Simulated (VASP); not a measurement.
# MnH2O2 (P-3m1) in VASP: a series of runs

The runs below take MnH2O2 through single point, with PBE+U.

All numbers are computed with VASP 6.6.1; they aren't measurements. Logs are shortened: lines on timing, memory, paths and dates and some standing lists are left out, and cuts for length are marked.

### Step 1. The crystal as given

The structure is trigonal, space group P-3m1 (No. 164). Conventional cell: a = 3.250 Å, b = 3.250 Å, c = 4.480 Å, α = 90.00°, β = 90.00°, γ = 120.00°. Mn (site symmetry -3m) has 6 O at 2.13 Å as nearest neighbours. O (site symmetry 3m) is surrounded by 1 H at 0.99 Å. H (site symmetry 3m) has 1 O at 0.99 Å as nearest neighbours.

### Step 2. Single point, PBE+U, collinear spin, typed start

INCAR reads:

```
SYSTEM = MnH2O2
PREC = Accurate
ENCUT = 520
EDIFF = 1E-6
ISMEAR = -1
SIGMA = 0.1
LREAL = .FALSE.
LASPH = .TRUE.
NELM = 150
ALGO = Normal
ISIF = 2
LWAVE = .FALSE.
LCHARG = .TRUE.
ISPIN = 2
MAGMOM = 4.5 0 0 0 0
LORBIT = 11
LMAXMIX = 4
LDAU = .TRUE.
LDAUTYPE = 2
LDAUL = 2 -1 -1
LDAUU = 3.9 0 0
LDAUJ = 0 0 0
LDAUPRINT = 1
GGA = PE
LELF = .TRUE.
LVHAR = .TRUE.
NBANDS = 26
```

KPOINTS reads:

```
regular mesh
0
G
  8 8 5
  0 0 0
```

POSCAR reads:

```
MnH2O2
1.0
    3.2499988900      0.0000000000      0.0000000000
   -1.6249994500      2.8145816000      0.0000000000
    0.0000000000      0.0000000000      4.4800000000
Mn O H
1 2 2
Direct
    0.0000000000      0.0000000000      0.0000000000
    0.3333333300      0.6666666700      0.2260000000
    0.6666666700      0.3333333300      0.7740000000
    0.3333333300      0.6666666700      0.4460000000
    0.6666666700      0.3333333300      0.5540000000
```

Potentials or basis: VASP PAW PBE potentials, release 64 (Mn_pv, O, H).

The run is started by

```bash
$ cat potpaw_PBE.64/Mn_pv/POTCAR potpaw_PBE.64/O/POTCAR potpaw_PBE.64/H/POTCAR > POTCAR
$ mpirun -np 1 vasp_std > vasp.out
```

OUTCAR:

```text
SYSTEM = MnH2O2
   PREC = Accurate
   ENCUT = 520
   EDIFF = 1E-6
   ISMEAR = -1
   LREAL = .FALSE.
   LASPH = .TRUE.
   NELM = 150
   ISIF = 2
   ISPIN = 2
   LORBIT = 11
   GGA = PE

 ion  position               nearest neighbor table
   1  0.000  0.000  0.000-   2 2.13   3 2.13   3 2.13   2 2.13   3 2.13   2 2.13
   2  0.333  0.667  0.226-   4 0.99   1 2.13   1 2.13   1 2.13
   3  0.667  0.333  0.774-   5 0.99   1 2.13   1 2.13   1 2.13
   4  0.333  0.667  0.446-   2 0.99
   5  0.667  0.333  0.554-   3 0.99

  LATTYP: Found a hexagonal cell.
 ALAT       =     3.2499988900
 C/A-ratio  =     1.3784620093

  Lattice vectors:

 A1 = (   3.2499988900,   0.0000000000,   0.0000000000)
 A2 = (  -1.6249994500,   2.8145816000,   0.0000000000)
 A3 = (   0.0000000000,   0.0000000000,   4.4800000000)

Analysis of symmetry for initial positions (statically):
=====================================================================
 Subroutine PRICEL returns:
 Original cell was already a primitive cell.

 Routine SETGRP: Setting up the symmetry group for a
 hexagonal supercell.

 Subroutine GETGRP returns: Found 12 space group operations
 (whereof 12 operations were pure point group operations)
 out of a pool of 24 trial point group operations.

The static configuration has the point symmetry D_3d.

Analysis of symmetry for dynamics (positions and initial velocities):
=====================================================================
 Subroutine PRICEL returns:
 Original cell was already a primitive cell.

 Routine SETGRP: Setting up the symmetry group for a
 hexagonal supercell.

 Subroutine GETGRP returns: Found 12 space group operations
 (whereof 12 operations were pure point group operations)
 out of a pool of 24 trial point group operations.

The dynamic configuration has the point symmetry D_3d.

Analysis of structural, dynamic, and magnetic symmetry:
=====================================================================
 Subroutine PRICEL returns:
 Original cell was already a primitive cell.

 Routine SETGRP: Setting up the symmetry group for a
 hexagonal supercell.
[... 179 lines left out ...]
  o =  0.9335  v = -0.0000  0.0000  1.0000 -0.0000  0.0000  0.0000  0.0000  0.0000  0.0000  0.0000      0.0000  0.0000  0.0000  0.0000  0.0000  0.0000  0.0000  0.0000  0.0000  0.0000
  o =  0.9414  v =  0.4774  0.5085  0.0000  0.4159  0.5836  0.0000  0.0000  0.0000  0.0000  0.0000      0.0000  0.0000  0.0000  0.0000  0.0000  0.0000  0.0000  0.0000  0.0000  0.0000
  o =  0.9414  v = -0.5836  0.4159 -0.0000 -0.5085  0.4774  0.0000  0.0000  0.0000  0.0000  0.0000      0.0000  0.0000  0.0000  0.0000  0.0000  0.0000  0.0000  0.0000  0.0000  0.0000
  o =  0.9864  v =  0.4159 -0.5836  0.0000 -0.4774  0.5085  0.0000  0.0000  0.0000  0.0000  0.0000      0.0000  0.0000  0.0000  0.0000  0.0000  0.0000  0.0000  0.0000  0.0000  0.0000
  o =  0.9864  v = -0.5085 -0.4774 -0.0000  0.5836  0.4159  0.0000  0.0000  0.0000  0.0000  0.0000      0.0000  0.0000  0.0000  0.0000  0.0000  0.0000  0.0000  0.0000  0.0000  0.0000

 number of electron      27.0000032 magnetization       4.9999997

 Free energy of the ion-electron system (eV)
  ---------------------------------------------------
  ext. energy  EPLUGINS =         0.00000000
  ---------------------------------------------------
  free energy    TOTEN  =       -30.16977585 eV

  energy without entropy =      -30.16974865  energy(sigma->0) =      -30.16976225

 E-fermi :   5.0238     XC(G=0): -10.4652

 val. band max:        4.1723363250   @ k =   0.0000   0.0000   0.4000
 cond. band min:       5.5546511580   @ k =   0.0000   0.0000   0.0000
 fundamental gap:      1.3823148330
 Fermi energy:         5.0237917535

 spin component 1

 k-point     1 :       0.0000    0.0000    0.0000
  band No.  band energies     occupation
      1     -45.0128      1.00000
      2     -44.9179      1.00000
      3     -44.9179      1.00000
      4     -16.7386      1.00000
      5     -15.3053      1.00000
      6      -5.4955      1.00000
[... 1337 lines left out ...]
     24      21.5328      0.00000
     25      22.6704      0.00000

 [... further k-points ...]

 [bands above 25 left out]

------------------------ aborting loop because EDIFF is reached ----------------------------------------

  FORCE on cell =-STRESS in cart. coord.  units (eV):
  Direction    XX          YY          ZZ          XY          YZ          ZX
  --------------------------------------------------------------------------------------
  -------------------------------------------------------------------------------------
  Total        3.8376930      3.8376930      2.2471179     -0.0000000      0.0000000      0.0000000
  in kB      150.0395452    150.0395451     87.8539649     -0.0000003      0.0000000      0.0000000
  external PRESSURE =     129.3110184 kB  Pullay stress =       0.0000000 kB

 VOLUME and BASIS-vectors are now :
 -----------------------------------------------------------------------------
  energy-cutoff  :      520.00
  volume of cell :       40.98
      direct lattice vectors                 reciprocal lattice vectors
     3.249998890  0.000000000  0.000000000     0.307692413  0.177646298  0.000000000
    -1.624999450  2.814581600  0.000000000     0.000000000  0.355292595  0.000000000
     0.000000000  0.000000000  4.480000000     0.000000000  0.000000000  0.223214286

 POSITION                                       TOTAL-FORCE (eV/Angst)
 -----------------------------------------------------------------------------------
      0.00000      0.00000      0.00000        -0.000000      0.000000      0.000000
     -0.00000      1.87639      1.01248        -0.000000      0.000000      1.550446
      1.62500      0.93819      3.46752         0.000000     -0.000000     -1.550446
     -0.00000      1.87639      1.99808        -0.000000      0.000000     -0.465584
      1.62500      0.93819      2.48192         0.000000     -0.000000      0.465584
 -----------------------------------------------------------------------------------
    total drift:                                0.000000     -0.000000     -0.000000

  FREE ENERGIE OF THE ION-ELECTRON SYSTEM (eV)
  ---------------------------------------------------
  free  energy   TOTEN  =       -30.1697758462 eV

  energy  without entropy=      -30.1697486483  energy(sigma->0) =      -30.16976225

 total charge

# of ion       s       p       d       tot
------------------------------------------
    1        0.212   6.206   4.980  11.398
    2        1.557   3.583   0.000   5.141
    3        1.557   3.583   0.000   5.141
    4        0.606   0.119   0.000   0.726
    5        0.606   0.119   0.000   0.726
--------------------------------------------------
tot          4.539  13.611   4.980  23.130

 magnetization (x)

# of ion       s       p       d       tot
------------------------------------------
    1        0.026   0.027   4.567   4.621
    2        0.013   0.049   0.000   0.063
    3        0.013   0.049   0.000   0.063
    4        0.006   0.002   0.000   0.007
    5        0.006   0.002   0.000   0.007
--------------------------------------------------
tot          0.064   0.130   4.567   4.761
```

stdout:

```text
POSCAR found type information on POSCAR MnO H
 POSCAR found :  3 types and       5 ions
 scaLAPACK will be used
 LDA part: xc-table for (Slater+PW92), standard interpolation
 POSCAR, INCAR and KPOINTS ok, starting setup
 FFT: planning ... GRIDC
 FFT: planning ... GRID_SOFT
 FFT: planning ... GRID
 WAVECAR not read
 entering main loop
```

Wall time 43 s (1 thread of Intel Xeon Platinum 8488C (Sapphire Rapids), shared host); peak memory 0.21 GiB.

Results:

```
Free energy                                           : -30.1698 eV
Pressure                                              : 12.9 GPa
Largest force                                         : 1.550 eV/Å
Band gap on the k mesh                                : 1.38 eV, indirect (least direct gap 1.57 eV)
Net moment                                            : 5.00 μB per cell
Site moments                                          : Mn +4.62; O +0.06; H +0.01 μB
Valence electrons inside the program's atomic spheres : Mn 11.40; O 5.14; H 0.73
```

Forces on the atoms (eV/Å):
```
Mn   0.000  0.000  0.000
O    0.000  0.000  1.550
O    0.000  0.000 -1.550
H    0.000  0.000 -0.466
H    0.000  0.000  0.466
```

Stress tensor (GPa, compression positive):
```
15.00  0.00  0.00
 0.00 15.00  0.00
 0.00  0.00  8.79
```

Levels at points of the mesh, in eV from the valence-band top:
Spin up:
```
           k point  band 14  band 15  band 16  band 17  band 18  band 19
(0.00, 0.00, 0.00)    -2.80    -0.18    -0.18     1.38     4.99    10.22
(0.50, 0.00, 0.00)    -2.53    -1.48    -0.09     5.49     7.09     7.75
```
Spin down:
| k point | band 8 | band 9 | band 10 | band 11 | band 12 | band 13 | band 14 | band 15 |
| --- | --- | --- | --- | --- | --- | --- | --- | --- |
| (0.00, 0.00, 0.00) | -4.02 | -4.02 | -2.66 | -2.66 | 1.90 | 4.55 | 4.55 | 4.62 |
| (0.50, 0.00, 0.00) | -5.73 | -4.38 | -3.96 | -3.31 | 3.28 | 4.62 | 5.30 | 5.76 |

Eigenvalues of the final occupation matrices:
```csv
site,spin,trace,eigenvalues
site 1 d,1,4.79,0.93 0.94 0.94 0.99 0.99
site 1 d,2,0.21,0.01 0.02 0.02 0.08 0.08
```

Caveat: an odd mesh through Γ misses points on the zone boundary, where band edges often lie; a cell with one magnetic atom can't hold antiferromagnetic order, which such compounds often take; forces of over 1 eV/Å show positions far from the minimum, so gaps and moduli don't describe the material at rest.

### Step 3. Single point, PBE+U, collinear spin, typed start (parallel moments scaled by 0.1, free total moment)

INCAR reads:

```
PREC     = Accurate       # precision mode
ENCUT    = 520            # plane-wave cutoff, eV
EDIFF    = 1E-7           # SCF threshold, eV
ISMEAR   = -1             # smearing method
SIGMA    = 0.1            # smearing width, eV
LREAL    = F              # projectors in reciprocal space
LASPH    = T              # aspherical terms in the spheres
NELM     = 150            # most SCF steps
ALGO     = Fast           # electronic algorithm
ISIF     = 2              # what is computed and relaxed
LWAVE    = F              # write WAVECAR
LCHARG   = T              # write CHGCAR
ISPIN    = 2              # spin polarisation
MAGMOM   = 0.45 0 0 0 0   # initial moments
LORBIT   = 11             # projections on sites
LMAXMIX  = 4              # l up to which the mixer works
LDAU     = T              # DFT+U
LDAUTYPE = 2            
LDAUL    = 2 -1 -1        # shell
LDAUU    = 3.9 0 0        # U, eV
LDAUJ    = 0 0 0        
LDAUPRINT= 1            
GGA      = PE             # functional
LELF     = T              # ELF
LVHAR    = T            
NBANDS   = 26             # bands
```

KPOINTS reads:

```
Automatic mesh
0
Gamma
  8 8 5
```

POSCAR is that of step 2.

Potentials or basis: VASP PAW PBE potentials, release 64 (Mn_pv, O, H).

The run is started by

```bash
$ cat potpaw_PBE.64/Mn_pv/POTCAR potpaw_PBE.64/O/POTCAR potpaw_PBE.64/H/POTCAR > POTCAR
$ mpirun -np 1 vasp_std > vasp.out
```

It took 2 min on 1 thread of Intel Xeon Platinum 8488C (Sapphire Rapids), shared host; peak memory 0.21 GiB.

It converged, with:

```yaml
Free_energy: -30.1698 eV
Pressure: 12.9 GPa
Largest_force: 1.551 eV/Å
Band_gap_on_the_k_mesh: 1.38 eV, indirect (least direct gap 1.57 eV)
Net_moment: 5.00 μB per cell
Site_moments: Mn +4.62; O +0.06; H +0.01 μB
Valence_electrons_inside_the_program's_atomic_spheres: Mn 11.40; O 5.14; H 0.73
```

Forces on the atoms (eV/Å):
```
Mn   0.000  0.000  0.000
O    0.000  0.000  1.551
O    0.000  0.000 -1.551
H    0.000  0.000 -0.466
H    0.000  0.000  0.466
```

Stress tensor (GPa, compression positive):
```
15.01  0.00  0.00
 0.00 15.01  0.00
 0.00  0.00  8.79
```

Levels at points of the mesh, in eV from the valence-band top:
Spin up:
```csv
k point,band 14,band 15,band 16,band 17,band 18,band 19
"(0.00, 0.00, 0.00)",-2.81,-0.18,-0.18,1.38,4.99,10.22
"(0.50, 0.00, 0.00)",-2.53,-1.48,-0.09,5.49,7.09,7.75
```
Spin down:
| k point | band 7 | band 8 | band 9 | band 10 | band 11 | band 12 | band 13 | band 14 | band 15 | band 16 |
| --- | --- | --- | --- | --- | --- | --- | --- | --- | --- | --- |
| (0.00, 0.00, 0.00) | -5.68 | -4.02 | -4.02 | -2.66 | -2.66 | 1.90 | 4.55 | 4.55 | 4.62 | 5.56 |
| (0.50, 0.00, 0.00) | -7.02 | -5.73 | -4.38 | -3.96 | -3.31 | 3.28 | 4.63 | 5.30 | 5.76 | 5.78 |

Eigenvalues of the final occupation matrices:
| site | spin | trace | eigenvalues |
| --- | --- | --- | --- |
| site 1 d | 1 | 4.79 | 0.93 0.94 0.94 0.99 0.99 |
| site 1 d | 2 | 0.21 | 0.01 0.02 0.02 0.08 0.08 |

Caveat: an odd mesh through Γ misses points on the zone boundary, where band edges often lie; a cell with one magnetic atom can't hold antiferromagnetic order, which such compounds often take; forces of over 1 eV/Å show positions far from the minimum, so gaps and moduli don't describe the material at rest.
